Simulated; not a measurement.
**AgI: stress in a strained cell**

AgI is deformed so: equal xx and yy strain of -3 %. What stress and forces result, by LAPW, PAW and all-electron datasets made for the crystal?

Computed with an electronic-structure code (DFT PBEsol, scalar-relativistic, unless a step's input says otherwise).

### Step 1. The system as given

It takes space group P4/nmm (No. 129, tetragonal). Conventional cell: a = 4.580 Å, b = 4.580 Å, c = 6.000 Å, α = 90.00°, β = 90.00°, γ = 90.00°. Ag (site symmetry -4m2) has 4 I at 2.91 Å and 4 Ag at 3.24 Å as nearest neighbours. I (site symmetry 4mm) is surrounded by 4 Ag at 2.91 Å.

As a file:

```cif
data_structure
_symmetry_space_group_name_H-M 'P 1'
_symmetry_Int_Tables_number 1
_cell_length_a 4.5800
_cell_length_b 4.5800
_cell_length_c 6.0000
_cell_angle_alpha 90.000
_cell_angle_beta 90.000
_cell_angle_gamma 90.000
_cell_volume 125.86
loop_
_atom_site_label
_atom_site_type_symbol
_atom_site_fract_x
_atom_site_fract_y
_atom_site_fract_z
_atom_site_occupancy
Ag1 Ag 0.00000 0.00000 0.00000 1
Ag2 Ag 0.50000 0.50000 0.00000 1
I1 I 0.50000 0.00000 0.30000 1
I2 I 0.00000 0.50000 0.70000 1
```

Atoms are numbered in the order of the input: Ag1, Ag2, I3, I4.

### Step 2. The deformed structure

Space group P4/nmm before, P4/nmm after.

### Step 3. LAPW, all electrons

File input.yaml:

```yaml
crystal:
  lattice:
    - [4.4426, 0.0, 0.0]
    - [0.0, 4.4426, 0.0]
    - [0.0, 0.0, 6.0]
  atoms:
    - { symbol: Ag, position: [0.0, 0.0, 0.0] }
    - { symbol: Ag, position: [0.5, 0.5, 0.0] }
    - { symbol: I, position: [0.5, 0.0, 0.3] }
    - { symbol: I, position: [0.0, 0.5, 0.7] }
kpoints:
  mp_grid: { grid: [5, 5, 4] }
  band_path:
    path:
      - [0.0, 0.0, 0.0]
      - [0.0, 0.5, 0.0]
      - [0.5, 0.5, 0.0]
      - [0.0, 0.0, 0.0]
      - [0.0, 0.0, 0.5]
      - [0.0, 0.5, 0.5]
      - [0.5, 0.5, 0.5]
      - [0.0, 0.0, 0.5]
      - [0.0, 0.5, 0.0]
    npoints: 5
scf:
  occupations: { method: fermi_dirac, width: 0.01 }
hamiltonian:
  xc: pbesol
  pseudopotentials: { kind: all_electron, lapw: { basis_error: 0.001 } }
output:
  forces: true
  stress: true
  eigenvalues: true
```

The run is started by

```
dft run input.yaml --threads 1 --pin off --max-ram 6144MiB --backend cpu --events-out ev --progress --plain --runs-dir out
```

The program printed, shortened:

```text
LAPW: plane waves up to 7.912 Å⁻¹, error target 1.0e-3 eV per atom; small_component_spin mean_spin; Ag in spheres of 1.449 Å, 19 of its electrons in bands, Dirac shells []; I in spheres of 1.410 Å, 25 of its electrons in bands, Dirac shells []
[...]
Pseudopotentials: kind: all_electron
Pseudopotential: Ag, LAPW, valence charge 19, Koelling and Harmon's equation, gaussian nucleus
Pseudopotential: I, LAPW, valence charge 25, Koelling and Harmon's equation, gaussian nucleus
Functional definition: PBEsol
[...]
Crystal: 4 atoms, lattice volume = 118.420 Å³
Basis set: ecut = 238.52058649552413 eV, 1015 PW (Γ), exchange–correlation at level 2
Bands: 53, of which v1, the nominal top of the filled ones, is band 44 counted from 1 (43 counted from 0)
Symmetry: 16 space group operations
Space group: P4/nmm (ITA 129), of the structure as read, at distance tolerance 4.9e-5 Å
k-points: 18 of 100
[...]
SCF iter   1: F=—  HF=-676299.623298 eV  |F-HF|=—  |Δ(HF+E_count)|=         —  Δρ=1.17e-2  dr2=2.75e-1  ethr=3.10e-4  ⟨swp⟩=3.1  Hψ=6246  notcnv=0
[...]
the basis was enlarged: its passes take 69.0 KiB over the memory plan, 1 of 1 planned eigensolver slots
[...]
SCF iter   9: F=-676299.348434 eV  HF=-676299.348434 eV  |F-HF|=6.52e-9  |Δ(HF+E_count)|=   4.08e-7  Δρ=4.95e-6  dr2=5.91e-8  ethr=5.04e-10  ⟨swp⟩=3.0  Hψ=2868  notcnv=0
[...]
NSCF: frozen V_eff on 41 k-points
SCF converged after 9 iterations
Free energy (F): -676299.348434 eV
[...]
E sigma→0 (E₀):  -676299.348434 eV
Fermi energy:    10.752211 eV
[...]
--- Forces (eV/Å), atoms counted from 1 ---
  atom   1  Ag     0.00000000     0.00000000    -0.00000000
  atom   2  Ag     0.00000000     0.00000000     0.00000000
  atom   3  I     -0.00000000     0.00000000    -0.11877036
  atom   4  I      0.00000000     0.00000000     0.11877036
[...]
--- Stress (GPa, compression-positive) ---
       -0.361075       0.000000       0.000000
        0.000000      -0.361075       0.000000
        0.000000       0.000000       0.266400
  P = ⅓ Tr σ = -0.1519 GPa (-1.519 kbar)
--- Band table (eV; the first three rows and the last of 18) ---
[...]
```

Run time: 41 s. Hardware: 1 thread of Intel Xeon Platinum 8488C (Sapphire Rapids), shared host; peak memory 0.45 GiB.

Read from it: pressure -0.15 GPa; gap 1.14 eV, direct at Γ; largest force 0.119 eV/Å.

### Step 4. PAW on the default files

File input.yaml:

```yaml
crystal:
  lattice:
    - [4.4426, 0.0, 0.0]
    - [0.0, 4.4426, 0.0]
    - [0.0, 0.0, 6.0]
  atoms:
    - { symbol: Ag, position: [0.0, 0.0, 0.0] }
    - { symbol: Ag, position: [0.5, 0.5, 0.0] }
    - { symbol: I, position: [0.5, 0.0, 0.3] }
    - { symbol: I, position: [0.0, 0.5, 0.7] }
kpoints:
  mp_grid: { grid: [5, 5, 4] }
scf:
  occupations: { method: fermi_dirac, width: 0.01 }
hamiltonian:
  xc: pbesol
  pseudopotentials: { kind: paw }
output:
  forces: true
  stress: true
  eigenvalues: true
  efg: { contact_densities: true }
```

The run is started by

```
dft run input.yaml --threads 1 --pin off --max-ram 6144MiB --backend cpu --events-out ev --progress --plain --runs-dir out
```

The program printed:

```text
Ag, I: output.efg is read without spin–orbit coupling, which moves field gradients at and beside such atoms by some per cent and up to a factor of two; PAW files take it under magnetization.noncollinear and magnetization.spin_orbit
Engine: dft
Pseudopotentials: kind: paw
Pseudopotential: Ag, paw, valence charge 19, recommended cutoff 420 eV (normal)
Pseudopotential: I, paw, valence charge 17, recommended cutoff 420 eV (normal)
[... 1 set-up line as earlier in the session ...]
  exchange = pbesol_x
  correlation = pbesol_c
Crystal: 4 atoms, lattice volume = 118.420 Å³
Basis set: ecut = 420 eV, 2365 PW (Γ), exchange–correlation on 60×60×90 points (8 copies of the dense FFT grid, shifted against one another)
Bands: 44, of which v1, the nominal top of the filled ones, is band 36 counted from 1 (35 counted from 0)
[... 2 set-up lines as earlier in the session ...]
k-points: 18 of 100
Non-local potential: Ag, projectors of the file, l = 0: 3, l = 1: 2, l = 2: 2, l = 3: 1
Non-local potential: I, projectors of the file, l = 0: 2, l = 1: 2, l = 2: 2, l = 3: 2
PAW form: soft (Blöchl's): semilocal exchange-correlation on the pseudo side does not see the compensation charge
PAW frozen core: Ag, regenerated for the run's functional, and the local potential with it (the file was generated under x = pbe(κ = 0.804, μ = 0.2195149727645171), c = pbe(β = 0.06672455060314922))
PAW frozen core: I, regenerated for the run's functional, and the local potential with it (the file was generated under x = pbe(κ = 0.804, μ = 0.2195149727645171), c = pbe(β = 0.06672455060314922))
PAW one-centre angular grid: Ag, 590 points (default); XC on 64 Gauss nodes
PAW one-centre angular grid: I, 590 points (default); XC on 64 Gauss nodes
Initial density: superposition of atomic densities (neutral atoms: chi_scale 0, normalization atom), corrected by the library's trained network
Initial wavefunctions: pseudopotential atomic-orbital guess
Functional: x = pbesol(κ = 0.804, μ = 0.12345679012345678), c = pbesol(β = 0.046)
SCF iter   1: F=—  HF=-29909.827098 eV  |F-HF|=—  |Δ(HF+E_count)|=         —  Δρ=4.55e-3  dr2=2.43e-2  ethr=1.77e-3  ⟨swp⟩=8.4  Hψ=3478  notcnv=0
preconditioner: auto → Resta (q_TF=auto, 2.511 Å⁻¹)  ε∞=5.3  [insulator: Δε(μ)=1.097 eV  Ē_g=9.861 eV  σ=0.010 eV  W_gap=1.00  n_scr=28 (ndim 8)  ℏωp=20.5 eV  f_vac=0.126  D(μ)=0.00/eV (n_scr^D=0)  ε∞_Penn≈5.3]
SCF iter   2: F=—  HF=-29909.820682 eV  |F-HF|=—  |Δ(HF+E_count)|=   6.42e-3  Δρ=1.49e-3  dr2=3.70e-3  ethr=3.37e-5  ⟨swp⟩=2.3  Hψ=1322  notcnv=0  defer=45
SCF iter   3: F=—  HF=-29909.820112 eV  |F-HF|=—  |Δ(HF+E_count)|=   5.71e-4  Δρ=6.29e-4  dr2=6.18e-4  ethr=5.14e-6  ⟨swp⟩=2.8  Hψ=1190  notcnv=0  defer=27
automatic band count: iteration 3 solves 43 bands in place of 44: the levels show a gap, and the empty bands left out lie too high to hold charge; the band table lists the bands solved (type scf.n_extra_bands for more)
SCF iter   4: F=—  HF=-29909.820134 eV  |F-HF|=—  |Δ(HF+E_count)|=   2.27e-5  Δρ=1.64e-4  dr2=5.32e-5  ethr=8.58e-7  ⟨swp⟩=2.1  Hψ=1141  notcnv=0  defer=27
SCF iter   5: F=—  HF=-29909.820149 eV  |F-HF|=—  |Δ(HF+E_count)|=   1.51e-5  Δρ=5.64e-5  dr2=6.68e-6  ethr=7.39e-8  ⟨swp⟩=2.0  Hψ=1059  notcnv=0  defer=27
SCF iter   6: F=—  HF=-29909.820158 eV  |F-HF|=—  |Δ(HF+E_count)|=   8.35e-6  Δρ=1.34e-5  dr2=3.07e-7  ethr=9.27e-9  ⟨swp⟩=2.0  Hψ=1059  notcnv=0  defer=27
SCF iter   7: F=-29909.820158 eV  HF=-29909.820158 eV  |F-HF|=1.73e-8  |Δ(HF+E_count)|=   6.52e-7  Δρ=4.02e-6  dr2=1.87e-8  ethr=1.39e-10  ⟨swp⟩=10.2  Hψ=3457  notcnv=0
SCF 1 converged in 7 iterations: F = -29909.820158 eV  dr2 = 1.87e-8
SCF converged after 7 iterations
Free energy (F): -29909.820158 eV
Harris-Foulkes:  -29909.820158 eV  (|F-HF|=1.73e-8)
Internal energy: -29909.820158 eV  (E = F + TS)
E sigma→0 (E₀):  -29909.820158 eV
Fermi energy:    9.243722 eV
--- Per-component energies (eV) ---
  E_band       = -1439.440905
  E_kinetic    = 1434.249172
  E_local      = -10678.750154  (includes V_loc(G=0)·N_el)
  E_nonlocal   = -8.159090
  E_hartree    = 5098.751552
  E_xc         = -619.144266
  E_vxc        = -722.189940  (∫ρ·V_xc dr)
  E_paw        = -17146.128431  (= ΣΔE_a)
  E_vpaw       = -1662.096736  (= ΣTr[D̂ρ^β])
  E_aug_tail   = 0.000558  (compensation charges beyond the density's cutoff)
  E_ewald      = -7992.109263
  E_core_change = 1.469762  (= ΣΔE_core)
  E_smearing   = -0.000000  (= −TS)
  E_closure    = 0.000000  (closes the sum)
  Σ components = -29909.820158   (vs F -29909.820158, Δ=0.00e0)
--- Forces (eV/Å), atoms counted from 1 ---
  atom   1  Ag     0.00000000     0.00000000     0.00000000
  atom   2  Ag     0.00000000     0.00000000     0.00000000
  atom   3  I     -0.00000000     0.00000000    -0.12042604
  atom   4  I     -0.00000000     0.00000000     0.12042604
  max |Σ_I F_I| component: 1.39e-17 eV/Å
--- Stress (GPa, compression-positive) ---
       -0.369209       0.000000       0.000000
        0.000000      -0.369209       0.000000
        0.000000       0.000000       0.254088
  P = ⅓ Tr σ = -0.1614 GPa (-1.614 kbar)
--- PAW observables at the nuclei: V_zz in 10²¹ V/m², potentials from the cell's mean, atoms counted from 1 ---
  atom   1  Ag V_zz =    -0.910062   η = 0.0000   by run symmetry: allowed
            electrostatic potential = -7475.505984 V   contact ρ = 946960.641125 e/Å³
  atom   2  Ag V_zz =    -0.910062   η = 0.0000   by run symmetry: allowed
            electrostatic potential = -7475.505984 V   contact ρ = 946960.641125 e/Å³
  atom   3  I  V_zz =   +13.980172   η = 0.0000   by run symmetry: allowed
            electrostatic potential = -8889.389013 V   contact ρ = 1601689.956404 e/Å³
  atom   4  I  V_zz =   +13.980172   η = 0.0000   by run symmetry: allowed
            electrostatic potential = -8889.389013 V   contact ρ = 1601689.956404 e/Å³
--- Band table (eV; the first three rows and the last of 18) ---
  k-point 0: bands = ["-82.1477", "-82.1445", "-45.7038", "-45.7038", "-45.6745", "-45.6745", "-45.6709", "-45.6656", "-36.2112", "-36.2108", "-36.2016", "-36.2016", "-36.2007", "-36.2007", "-36.1646", "-36.1640", "-36.1626", "-36.1617", "-4.4697", "-3.7398", "3.4291", "4.1026", "4.1789", "4.1789", "4.3444", "4.9614", "4.9614", "5.5256", "5.6971", "5.8248", "6.3118", "6.6101", "6.6101", "7.7258", "8.6716", "8.6716", "9.8089", "12.1039", "12.6415", "13.7691", "13.7691", "14.7368", "17.4753"]
  k-point 1: bands = ["-82.1477", "-82.1445", "-45.7038", "-45.7038", "-45.6745", "-45.6745", "-45.6709", "-45.6656", "-36.2112", "-36.2108", "-36.2016", "-36.2016", "-36.2006", "-36.2006", "-36.1645", "-36.1641", "-36.1625", "-36.1617", "-4.3834", "-3.8412", "3.4892", "4.0036", "4.0948", "4.0948", "4.3447", "5.0388", "5.0388", "5.5386", "5.7309", "5.8248", "6.3118", "6.8292", "6.8292", "7.4449", "8.3382", "8.3382", "10.6657", "12.2739", "12.7563", "13.9094", "14.1027", "14.1027", "16.3284"]
  k-point 2: bands = ["-82.1477", "-82.1445", "-45.7038", "-45.7038", "-45.6745", "-45.6745", "-45.6709", "-45.6656", "-36.2112", "-36.2108", "-36.2016", "-36.2016", "-36.2005", "-36.2005", "-36.1644", "-36.1642", "-36.1625", "-36.1617", "-4.2386", "-4.0012", "3.6015", "3.8542", "4.0257", "4.0257", "4.3451", "5.0973", "5.0973", "5.5518", "5.7429", "5.8247", "6.3118", "7.2183", "7.2183", "7.2864", "7.8483", "7.8483", "11.9187", "12.5326", "12.6729", "13.0843", "14.5160", "14.5160", "15.0498"]
  k-point 17: bands = ["-82.1462", "-82.1459", "-45.7063", "-45.7035", "-45.6751", "-45.6722", "-45.6685", "-45.6680", "-36.2108", "-36.2108", "-36.2017", "-36.2016", "-36.2008", "-36.2007", "-36.1639", "-36.1639", "-36.1622", "-36.1621", "-3.8913", "-3.8638", "3.8811", "4.0902", "4.4800", "4.5439", "4.6348", "4.7351", "5.0136", "5.0350", "5.4768", "5.5469", "5.5881", "5.6758", "6.1213", "6.7075", "6.9977", "7.4859", "12.6714", "13.1459", "13.2602", "13.9476", "15.6907", "16.0262", "16.0530"]
```

It took 5.9 s on 1 thread of Intel Xeon Platinum 8488C (Sapphire Rapids), shared host; peak memory 0.5 GiB.

This run gives: pressure -0.16 GPa; gap on the k mesh 1.14 eV; largest force 0.120 eV/Å; Vzz Ag1 -0.91 (η = 0.00), I3 13.98 (η = 0.00) (10²¹ V/m²).

[end of part 1 of 2]
